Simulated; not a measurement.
# AlGaN2: the cost of one run

Computed with an electronic-structure code (DFT r2SCAN, scalar-relativistic, plane waves, PAW, unless a step's input says otherwise).

## (1) The system as given

Symmetry: P3m1, No. 156, trigonal system. Conventional cell: a = 3.145 Å, b = 3.145 Å, c = 5.097 Å, α = 90.00°, β = 90.00°, γ = 120.00°. Around Al (site symmetry 3m) lie 4 N at 1.89 to 1.90 Å. Around Ga (site symmetry 3m) lie 4 N at 1.93 to 1.96 Å. N (site symmetry 3m) has 3 Al at 1.90 Å and 1 Ga at 1.96 Å as nearest neighbours. N (site symmetry 3m) is surrounded by 1 Al at 1.89 Å and 3 Ga at 1.93 Å.

As a file:

```cif
data_structure
_symmetry_space_group_name_H-M 'P 1'
_symmetry_Int_Tables_number 1
_cell_length_a 3.1453
_cell_length_b 3.1453
_cell_length_c 10.1938
_cell_angle_alpha 90.000
_cell_angle_beta 90.000
_cell_angle_gamma 60.000
_cell_volume 87.33
loop_
_atom_site_label
_atom_site_type_symbol
_atom_site_fract_x
_atom_site_fract_y
_atom_site_fract_z
_atom_site_occupancy
Al1 Al 0.00000 0.00000 0.49963 1
Al2 Al 0.00000 0.00000 0.99963 1
Ga1 Ga 0.66667 0.66667 0.24859 1
Ga2 Ga 0.66667 0.66667 0.74859 1
N1 N 0.66667 0.66667 0.05590 1
N2 N 0.66667 0.66667 0.55590 1
N3 N 0.00000 0.00000 0.31408 1
N4 N 0.00000 0.00000 0.81408 1
```

It goes back to an entry of the Materials Project, which need not be the stable form.

The cell is taken as given, not relaxed at this level.

## (2) Zero of the scan

File input.yaml:

```yaml
crystal:
  lattice:
    - [-3.1452826441, 0.0, 0.0]
    - [-1.5726413221, -2.7238946718, 0.0]
    - [0.0, 0.0, 10.19378746]
  atoms:
    - { symbol: Al, position: [0.0, 0.0, 0.499631885] }
    - { symbol: Al, position: [0.0, 0.0, 0.999631885] }
    - { symbol: Ga, position: [0.6666666667, 0.6666666667, 0.248587105] }
    - { symbol: Ga, position: [0.6666666667, 0.6666666667, 0.748587105] }
    - { symbol: "N", position: [0.6666666667, 0.6666666667, 0.05590182] }
    - { symbol: "N", position: [0.6666666667, 0.6666666667, 0.55590182] }
    - { symbol: "N", position: [0.0, 0.0, 0.314079195] }
    - { symbol: "N", position: [0.0, 0.0, 0.814079195] }
basis:
  ecutwfc: 500
kpoints:
  mp_grid: { grid: [8, 8, 3] }
hamiltonian:
  xc: r2scan
scf:
  occupations: { method: gaussian, width: 0.05 }
output:
  forces: true
  stress: true
  eigenvalues: true
```

Started as:

```console
$ dft run input.yaml --threads 2 --pin off --max-ram 5120MiB --backend cpu --events-out ev --progress --plain --runs-dir out
```

What time and memory should one allow on 2 threads of Arm Neoverse V1, shared host?

About 8.9 s, with a peak of 0.51 GiB.
